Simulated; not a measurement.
ZrO2, 3 atoms in the cell. It takes space group Fm-3m (No. 225, cubic). Conventional cell: a = 5.090 Å, b = 5.090 Å, c = 5.090 Å, α = 90.00°, β = 90.00°, γ = 90.00°. Around Zr (site symmetry m-3m) lie 8 O at 2.20 Å. Around O (site symmetry -43m) lie 4 Zr at 2.20 Å. Measurements of this composition are mostly on another form, of space group No. 14.

- Program: an electronic-structure code
- Task: relaxation of cell and atoms
- Functional: BLYP
- Potentials or basis: built-in PAW
- Cutoff: 420 eV (not typed: the program's choice for these potentials)
- k mesh: 9 × 9 × 9
- Occupations: fermi-dirac, width 0.05 eV
- Spin: no spin polarisation

Potentials or basis: built-in PAW.

Command:

```bash
$ dft run input.yaml --threads 2 --pin off --max-ram 5120MiB --backend cpu --events-out ev --progress --plain --runs-dir out
```

Hardware: 2 threads of Arm Neoverse V1, with other jobs on the host.

**Question.** Estimate the wall time of this run.

**Answer.** Wall time 4.7 s on 2 threads of Arm Neoverse V1, on a shared host, peak memory 0.32 GiB. Counts: scf iterations 38, plane waves 645, k points 35, bands 16, ion steps 7.
